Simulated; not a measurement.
# TlSbTe2: the cell at several levels of theory

An exercise on one series of results from a longer session: the logs are not shown, and one member is left open.

Program: an electronic-structure code. PAW datasets, plane waves, zero pressure. Computed at 0 K without zero-point motion; spin polarisation is off.

## The system as given

Space group R-3m (No. 166), trigonal; conventional cell a = 4.425 Å, c = 23.303 Å, 32.93 Å³ an atom. Near Tl stand 6 Te at 3.31 Å; near Sb stand 6 Te at 3.11 Å; near Te stand 3 Sb at 3.11 Å and 3 Tl at 3.31 Å.

Structure file:

```
Tl Sb Te
1.0
     2.21250    1.27739    7.76767
    -2.21250    1.27739    7.76767
     0.00000   -2.55477    7.76767
Tl Sb Te
1 1 2
Cartesian
  0.0000 0.0000 0.0000
  0.0000 0.0000 11.6515
  0.0000 0.0000 5.6626
  0.0000 0.0000 17.6404
```

The first run:

Input file input.yaml:

```yaml
crystal:
  lattice:
    - [2.2125, 1.2773874706, 7.7676666667]
    - [-2.2125, 1.2773874706, 7.7676666667]
    - [0.0, -2.5547749412, 7.7676666667]
  atoms:
    - { symbol: Tl, position: [0.0, 0.0, 0.0] }
    - { symbol: Sb, position: [0.5, 0.5, 0.5] }
    - { symbol: Te, position: [0.243, 0.243, 0.243] }
    - { symbol: Te, position: [0.757, 0.757, 0.757] }
kpoints:
  mp_grid: { grid: [6, 6, 6] }
hamiltonian:
  xc: pbe
scf:
  occupations: { method: fermi_dirac, width: 0.02 }
relax:
  f_tol: 0.005
  cell: {}
```

Run with:

```sh
dft run input.yaml --threads 2 --pin off --max-ram 2211MiB --backend cpu --events-out ev --progress --plain --runs-dir out
```

Among the steps run: Relaxation with PBE; Relaxation with r2SCAN; Relaxation with PBEsol; Relaxing with LDA; Relaxation with HSE06.

One table of the session follows, with a row left open; its other results are not shown here.

```
 level  a (Å)   c (Å)  volume (Å³/atom)
   PBE  4.501  23.773            34.765
r2SCAN  4.469  23.711            34.176
PBEsol      ?       ?                 ?
   LDA  4.388  22.518            31.286
 HSE06  4.443  23.709            33.770
```

**Question.** Estimate the row for PBEsol.

As computed: a (Å): 4.420; c (Å): 22.940; volume (Å³/atom): 32.341. In the column «a (Å)» it lies between LDA (4.388) and HSE06 (4.443).

LDA gives the smallest cell and PBE the largest; they differ by 11.1 % in volume, a mean of 3.6 % in length. The meshes differ: PBE 6×6×6, r2SCAN 6×6×6, PBEsol 6×6×6, LDA 6×6×6, HSE06 4×4×4.

Wall time of the runs with 4 atoms in the input: PBE relaxation, 16 s; LDA relaxation, 20 s; PBEsol relaxation, 22 s; r2SCAN relaxation, 31 s; HSE06 relaxation, 5.4 min. They ran on 2 threads of Intel Xeon Platinum 8488C (Sapphire Rapids). Each time covers all that its run computed. The hosts were shared, so the times are rough. The program was a development build.
